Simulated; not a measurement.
TaC, 2 atoms in the cell. Symmetry: Fm-3m, No. 225, cubic system. The conventional cell has a = 4.446 Å, b = 4.446 Å, c = 4.446 Å, α = 90.00°, β = 90.00°, γ = 90.00°. Around Ta (site symmetry m-3m) lie 6 C at 2.22 Å. C (site symmetry m-3m) has 6 Ta at 2.22 Å as nearest neighbours. 

```yaml
Program: an electronic-structure code
Task: single point
Functional: PBE
Potentials_or_basis: all-electron LAPW, scalar-relativistic
Cutoff: 304 eV (chosen from the basis error)
Basis_error_allowed: 0.002 eV/atom
k_mesh: 7 × 7 × 7
Occupations: fermi-dirac, width 0.06 eV
Spin: no spin polarisation
```

Potentials or basis: all-electron LAPW, scalar-relativistic.

Launch:

```console
$ dft run input.yaml --threads 1 --pin off --max-ram 3072MiB --backend cpu --events-out ev --progress --plain --runs-dir out
```

Hardware: 1 thread of Arm Neoverse V1, with other jobs on the host.

Question: How long does it take, and how much memory?

Answer: Wall time 4.7 s on 1 thread of Arm Neoverse V1, with other jobs on the host, peak memory 0.25 GiB. Counts: scf iterations 8, plane waves 259, k points 20, bands 30.
